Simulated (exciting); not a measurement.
Crystal: HfOs.

```
CELL_PARAMETERS angstrom
3.23900 0.00000 0.00000
0.00000 3.23900 0.00000
0.00000 0.00000 3.23900
ATOMIC_POSITIONS crystal
Os 0.50000 0.50000 0.50000
Hf 0.00000 0.00000 0.00000
```

```yaml
Program: exciting sodium
Task: single point
Functional: PBEsol
Potentials_or_basis: all-electron LAPW+lo, shipped species files, valence relativity iora*
rgkmax: 9
k_mesh: 8 × 8 × 8
Occupations: fermi-dirac, width 0.05 eV
Spin: no spin polarisation
gmaxvr_cutoff_of_density_and_potential: 14 1/bohr
lmaxapw_and_lmaxmat: 10
lmaxvr: 8
nempty: 18
Valence_relativity: iora*
epsengy: 1e-05 Ha
epspot: 1e-05 Ha
maxscl: 60
Muffin-tin_radii: Os 2.3, Hf 2.3 bohr
```

On this cell: largest force zero by symmetry; band gap on the k mesh none (metal or under the smearing width).

The same run follows on a disturbed copy (atoms moved at random, drawn with an rms of 0.05 Å):

```
Os Hf
1.0
     3.23900    0.00000    0.00000
     0.00000    3.23900    0.00000
     0.00000    0.00000    3.23900
Os Hf
1 1
Direct
  0.50224 0.49180 0.49271
  0.99492 0.99331 0.99091
```

**Question.** What changes?

**Answer.** The energy (extrapolated to zero smearing) moves by +1.3 meV/atom; largest force 0.204 eV/Å; band gap on the k mesh none (metal or under the smearing width).

Forces on the atoms (eV/Å):
```
Os  -0.194  0.040 -0.048
Hf   0.194 -0.040  0.048
```

Caveats: the free energy is that total less TS from the occupations.

Time and hardware: of two timed runs behind this (PBEsol single point; inputs of 2 atoms), the shorter took 98 s of wall time and the longer 9.8 min, on one thread of Intel Xeon 6975P-C (Granite Rapids). Launch command: `OMP_NUM_THREADS=1 exciting_smp`. The hosts were shared, so the times are rough.
